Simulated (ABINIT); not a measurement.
Crystal: SbAs.

```xyz
2
Lattice="2.0327 1.1736 3.7166 -2.0327 1.1736 3.7166 0.0000 -2.3472 3.7166" Properties=species:S:1:pos:R:3 pbc="T T T"
Sb    0.0000    0.0000    8.5954
As    0.0000    0.0000    2.5544
```

The cell is a database's computed one.

Base run:

```yaml
Program: ABINIT 10.8.3 (patched build)
Functional: PBEsol
Potentials_or_basis: PseudoDojo NC SR PBEsol v0.4.1 standard
Cutoff: 1034 eV
k_mesh: 6 × 6 × 6
Occupations: fermi-dirac, width 0.05 eV
Spin: no spin polarisation
```

Its results: band gap on the k mesh none (metal or under the smearing width); pressure -2.7 GPa; largest force 0.066 eV/Å.

**Question.** The run is repeated on the same cell with these changes: functional from PBEsol to LDA; potentials or basis from PseudoDojo NC SR PBEsol v0.4.1 standard to PseudoDojo NC SR LDA v0.4.1 standard; cutoff from 1034 eV to 1088 eV. What comes out?

**Answer.** Band gap on the k mesh none (metal or under the smearing width); pressure -3.3 GPa; largest force 0.040 eV/Å.

Wall-clock times with 2 atoms in the input: LDA single point, 26 s; PBEsol single point, 27 s. They ran on 4 MPI ranks of Arm Neoverse V2. Launch command: `mpirun --bind-to none -np 4 abinit run.abi > log 2>&1`. Each time covers all that its run computed. The hosts were shared, so the times are rough.
